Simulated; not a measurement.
**SnSb: frozen-core PAW against all-electron methods**

```
Sn Sb
1.0
     2.15341    1.24327    3.57375
    -2.15341    1.24327    3.57375
     0.00000   -2.48655    3.57375
Sn Sb
1 1
Direct
  0.00000 0.00000 0.00000
  0.50000 0.50000 0.50000
```

Atom numbers follow the list: Sn1, Sb2.

The conventional cell has a = 4.307 Å, b = 4.307 Å, c = 10.721 Å, α = 90.00°, β = 90.00°, γ = 120.00°. Around Sn (atom 1) lie 6 Sb at 3.06 Å. Around Sb (atom 2) lie 6 Sn at 3.06 Å.

The cell is COD entry 9013158, as deposited and not checked against the literature; nothing was relaxed. It is an old determination, and later ones may differ.

No spin–orbit coupling, which matters for the heavy atoms here.

All numbers are computed: DFT, LDA, PAW with the program's default frozen-core files, scalar-relativistic; DFT, LDA, all-electron PAW with datasets made for the crystal, scalar-relativistic; DFT, LDA, all-electron LAPW, scalar-relativistic.

For PAW: a Γ-centred 12×12×12 k mesh, Fermi–Dirac smearing of 0.05 eV, cutoff 420 eV, no spin polarisation; the PAW files were made with PBE, and the program remakes their frozen cores for this functional. The crystal-made all-electron datasets (AE datasets) take a cutoff of 240 eV at this cell. LAPW targets a basis error of 0.5 meV/atom. The runs share mesh, smearing and spin set-up. Plane-wave (PAW) pressures include the program's estimate of the Pulay term.

Stress and pressure are positive in compression.

Levels count from the Fermi level.

```
                      quantity     PAW  AE datasets    LAPW
                pressure (GPa)   -2.39        -2.36   -2.36
               stress xx (GPa)   -2.25        -2.23   -2.23
               stress zz (GPa)   -2.66        -2.63   -2.63
highest filled level at F (eV)  -2.826       -2.827  -2.827
  lowest empty level at F (eV)   2.597        2.598   2.598
highest filled level at L (eV)  -0.155       -0.155  -0.155
  lowest empty level at L (eV)   0.814        0.814   0.814
highest filled level at Γ (eV)  -0.737       -0.738  -0.738
  lowest empty level at Γ (eV)   4.490        4.488   4.488
```

PAW's pressure differs from the LAPW value by -0.02 GPa.

Timing: 3 timed runs behind this (inputs of 2 atoms) took 26 to 72 s of wall time each, on one thread of Arm Neoverse V1. Launch command: `dft run input.yaml --threads 1 --pin off --max-ram 3072MiB --backend cpu --events-out ev --progress --plain --runs-dir out`. The hosts were shared with other jobs. The program was a development build.
